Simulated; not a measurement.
**Y₄Zr₃O₁₂, one structure, two calculations**

Cell: a Materials Project structure (computed, not necessarily an observed phase), taken as it stands.

Space group P-1 (No. 2); a = 6.3243, b = 6.3693, c = 6.5420 Å, α = 99.84°, β = 98.50°, γ = 99.62°.

```csv
site,Wyckoff,site symmetry,x,y,z
Y1,2i,1,0.6970,0.8653,0.3907
Y2,2i,1,0.3875,0.6996,0.8658
Zr5,1a,-1,0.0000,0.0000,0.0000
Zr6,2i,1,0.8489,0.3974,0.6709
O8,2i,1,0.5864,0.4169,0.8207
O9,2i,1,0.8287,0.5700,0.4258
O10,2i,1,0.4107,0.8117,0.5653
O14,2i,1,0.0234,0.6785,0.8839
O15,2i,1,0.9215,0.0868,0.6952
O16,2i,1,0.6861,0.9334,0.0590
```

One atom of each set is listed.

First run. Method: Kohn–Sham DFT, PBE, plane waves and PAW, scalar-relativistic, 420 eV cutoff, Γ-centred 4×4×4 k-points, Fermi–Dirac smearing 0.02 eV.

| site | V_zz (10²¹ V/m²) | η |
| --- | --- | --- |
| Y1 | -7.09 | 0.34 |
| Y2 | -6.62 | 0.66 |
| Zr5 | 13.70 | 0.58 |
| Zr6 | 9.38 | 0.88 |
| O8 | 1.73 | 1.00 |
| O9 | 2.02 | 0.15 |
| O10 | 1.83 | 0.83 |
| O14 | 1.89 | 0.26 |
| O15 | 1.37 | 0.33 |
| O16 | -2.01 | 0.39 |

Second run. The same atoms and settings, except that the functional is r2SCAN and the cutoff is 500 eV.

**Question.** Given the first result, estimate the second.

**Answer.** 

| site | V_zz | η | change of V_zz |
| --- | --- | --- | --- |
| Y1 | -7.26 | 0.35 | -0.17 |
| Y2 | -6.79 | 0.66 | -0.17 |
| Zr5 | 13.74 | 0.59 | +0.04 |
| Zr6 | 9.55 | 0.87 | +0.17 |
| O8 | 1.85 | 1.00 | +0.12 |
| O9 | 2.21 | 0.13 | +0.19 |
| O10 | 2.04 | 0.79 | +0.21 |
| O14 | 1.94 | 0.32 | +0.05 |
| O15 | 1.47 | 0.42 | +0.10 |
| O16 | -2.08 | 0.42 | -0.07 |

The largest change of V_zz is on O10, from 1.83 to 2.04. In per cent, |V_zz| changes by +2 to +3 on Y, 0 to +2 on Zr, +3 to +12 on O (all sites that start above 0.5).

Without spin–orbit coupling (the program notes it for Y and Zr) the gradients can shift by some per cent, and by up to a factor of two, as the program warns.

Of two timed runs behind this (inputs of 19 atoms), the shorter took 79 s of wall time and the longer 2.2 min, on one thread of Intel Xeon Platinum 8488C (Sapphire Rapids). Launch command: `dft run input.yaml --threads 1 --pin off --max-ram 2560MiB --backend cpu --events-out ev --progress --plain --runs-dir out`. The hosts were shared, so the times are rough. The program was a development build.
